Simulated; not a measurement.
All numbers below come from an electronic-structure code, DFT PBE, scalar-relativistic, plane waves, PAW. All cells share a 420 eV cutoff and Γ-centred k meshes spaced at most about 0.3 Å⁻¹ (about 0.25 or finer for metals, 2π included). No spin polarisation.

Temperature and zero-point effects are left out.

Question: Which of these relaxed structures of CsBi is the lowest in energy?
A.

```xyz
2
Lattice="4.5712 0.0000 0.0000 0.0000 4.5712 0.0000 0.0000 0.0000 4.5712" Properties=species:S:1:pos:R:3 pbc="T T T"
Cs    0.0000    0.0000    0.0000
Bi    2.2856    2.2856    2.2856
```

B.

```xyz
2
Lattice="3.8748 0.0000 0.0000 -1.9374 3.3557 0.0000 0.0000 0.0000 6.5400" Properties=species:S:1:pos:R:3 pbc="T T T"
Cs    0.0000    0.0000    3.2700
Bi    1.9374    1.1186    0.0000
```

C.

```xyz
32
Lattice="15.9109 0.0000 0.0000 0.0000 7.8288 0.0000 -5.7090 0.0000 13.6488" Properties=species:S:1:pos:R:3 pbc="T T T"
Cs   -1.5726    3.1824    9.1067
Cs    8.9200    7.0968   11.3665
Cs   11.7745    4.6464    4.5421
Cs    1.2819    0.7320    2.2823
Cs    3.0101    1.3824    7.3015
Cs    4.3373    5.2968   13.1716
Cs    7.1918    6.4464    6.3473
Cs    5.8646    2.5320    0.4771
Cs    6.4208    3.2243    9.1974
Cs    0.9266    7.1387   11.2758
Cs    3.7811    4.6045    4.4514
Cs    9.2753    0.6901    2.3730
Cs   10.8389    1.3113    7.3370
Cs   -3.4915    5.2258   13.1362
Cs   -0.6370    6.5175    6.3118
Cs   13.6934    2.6031    0.5126
Bi   -2.7438    7.1032    9.7460
Bi   10.0912    3.1888   10.7271
Bi   12.9457    0.7256    3.9028
Bi    0.1107    4.6400    2.9216
Bi   -3.6546    1.3305   11.8554
Bi   11.0020    5.2449    8.6178
Bi   13.8565    6.4983    1.7934
Bi   -0.8001    2.5839    5.0310
Bi    2.1113    3.2723   10.6406
Bi    5.2362    7.1868    9.8325
Bi    8.0907    4.5565    3.0081
Bi    4.9657    0.6421    3.8163
Bi    4.2149    1.4217   11.8878
Bi    3.1325    5.3361    8.5854
Bi    5.9870    6.4071    1.7610
Bi    7.0694    2.4927    5.0634
```

Answer: C. The next of these, B, lies 0.33 eV/atom higher. Forms: C P2_1/c; B P-6m2; A caesium chloride type, Pm-3m. Counting all near atoms (those within 1.25 times the shortest distance at each site; a plus sign parts nearer from farther groups; a slash parts the counts of unlike sites): C has Cs 9/10/11, Bi 2; B has Cs 12, Bi 12; A has Cs 8+6, Bi 8+6. Origin: A and B, invented; C, reached from a Materials Project cell.

Spin–orbit coupling, which can matter for Bi, is left out. Cells relaxed within their symmetry can be saddle points. Some types were kept out of the candidates beforehand, so the set may lack a known form.
